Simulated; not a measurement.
## Cl-35 fingerprints of the forms of H7ClO3

Computed with an electronic-structure code: DFT, PBE, plane waves and PAW, scalar-relativistic, 420 eV cutoff. Q(Cl-35) = -81.12 mb, I = 3/2. The cells come from the Materials Project (computed, not necessarily observed phases), with the atoms as given. Calculated pressures reach 3 GPa in size and forces 0.4 eV/Å in them. Spin–orbit coupling is left out.

(1) Rank the structures by their largest Cl-35 |C_Q|, smallest first.
A.
H7ClO3
Space group Cc (No. 9); a = 7.4722, b = 10.0357, c = 6.6749 Å, β = 123.24°.

```csv
site,Wyckoff,site symmetry,x,y,z
H1,4a,1,0.8125,0.9921,0.4459
H2,4a,1,0.8028,0.8797,0.6022
H5,4a,1,0.2444,0.9340,0.2392
H6,4a,1,0.4997,0.9653,0.3798
H9,4a,1,0.7326,0.7835,0.2761
H10,4a,1,0.3100,0.0992,0.2757
H11,4a,1,0.3171,0.2505,0.1090
Cl,4a,1,0.4819,0.6608,0.4748
O17,4a,1,0.7253,0.9156,0.4380
O19,4a,1,0.3594,0.9961,0.3541
O21,4a,1,0.2358,0.2138,0.1731
```
B.
H7ClO3
Space group P1 (No. 1). a = 6.137 Å, b = 6.643 Å, c = 6.722 Å, α = 105.13°, β = 110.88°, γ = 109.90°
```
atom  site  symmetry       x       y       z
   H    1a         1  0.3956  0.0342  0.2302
   H    1a         1  0.5750  0.2722  0.4653
   H    1a         1  0.9149  0.2047  0.0822
   H    1a         1  0.1773  0.4527  0.0885
   H    1a         1  0.0632  0.4585  0.3139
   H    1a         1  0.7466  0.6696  0.7883
   H    1a         1  0.4513  0.5346  0.5673
   H    1a         1  0.2272  0.7817  0.6562
   H    1a         1  0.9395  0.5668  0.5448
   H    1a         1  0.7370  0.8384  0.5730
   H    1a         1  0.0008  0.0212  0.5768
   H    1a         1  0.7086  0.0593  0.4617
   H    1a         1  0.4056  0.4477  0.9797
   H    1a         1  0.2313  0.5625  0.8699
  Cl    1a         1  0.4246  0.1353  0.7947
  Cl    1a         1  0.9787  0.8320  0.1169
   O    1a         1  0.5856  0.1525  0.3507
   O    1a         1  0.0782  0.3581  0.1845
   O    1a         1  0.6379  0.5977  0.6064
   O    1a         1  0.1231  0.6019  0.5907
   O    1a         1  0.8330  0.0004  0.5790
   O    1a         1  0.3222  0.5478  0.0164
```

Results:

(1) A (3.08 MHz), B (10.1 MHz).

Of two timed runs behind this (inputs of 22 atoms), the shorter took 36 s of wall time and the longer 56 s, on one thread of Arm Neoverse V1 or Arm Neoverse V2. Launch command: `dft run input.yaml --threads 1 --pin off --max-ram 2560MiB --backend cpu --events-out ev --progress --plain --runs-dir out`. The hosts were shared, and the program was a development build.
